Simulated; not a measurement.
## How far is PAW off for CdTe?

```yaml
crystal:
  lattice:
    - [0.00000, 3.20500, 3.20500]
    - [3.20500, 0.00000, 3.20500]
    - [3.20500, 3.20500, 0.00000]
  atoms:
    - { symbol: Cd, position: [0.00000, 0.00000, 0.00000] }
    - { symbol: Te, position: [0.75000, 0.75000, 0.75000] }
```

Atom numbers follow the list: Cd1, Te2.

The cell is COD entry 1010539, as deposited and not checked against the literature; nothing was relaxed. It differs from other determinations.

No spin–orbit coupling, which matters for the heavy atoms here.

All numbers are computed: DFT, PBE, PAW with the program's default frozen-core files, scalar-relativistic; DFT, PBE, all-electron PAW with datasets made for the crystal, scalar-relativistic; DFT, PBE, all-electron LAPW, scalar-relativistic.

For PAW: a Γ-centred 9×9×9 k mesh, Fermi–Dirac smearing of 0.08 eV, cutoff 420 eV, no spin polarisation. The crystal-made all-electron datasets (AE datasets) take a cutoff of 240 eV at this cell. LAPW targets a basis error of 1 meV/atom. The runs share mesh, smearing and spin set-up. Plane-wave (PAW) pressures include the program's estimate of the Pulay term.

Stress and pressure are positive in compression.

Levels count from the top of the valence band.

```tsv
quantity	PAW	AE datasets	LAPW
pressure (GPa)	4.24	4.25	4.25
band gap (eV)	0.873	0.873	0.873
highest filled level at L (eV)	-0.823	-0.823	-0.823
lowest empty level at L (eV)	1.858	1.857	1.857
highest filled level at X (eV)	-1.975	-1.975	-1.975
lowest empty level at X (eV)	2.543	2.543	2.543
highest filled level at Γ (eV)	0.000	0.000	0.000
lowest empty level at Γ (eV)	0.873	0.873	0.873
```

PAW's pressure differs from the LAPW value by -0.02 GPa. Datasets made for the crystal and LAPW share parts of one code, so their agreement isn't an independent check.

Timing: 3 timed runs behind this (inputs of 2 atoms) took 17 to 28 s of wall time each, on one thread of Arm Neoverse V2. Launch command: `dft run input.yaml --threads 1 --pin off --max-ram 2048MiB --backend cpu --events-out ev --progress --plain --runs-dir out`. The hosts were shared with other jobs. The program was a development build.
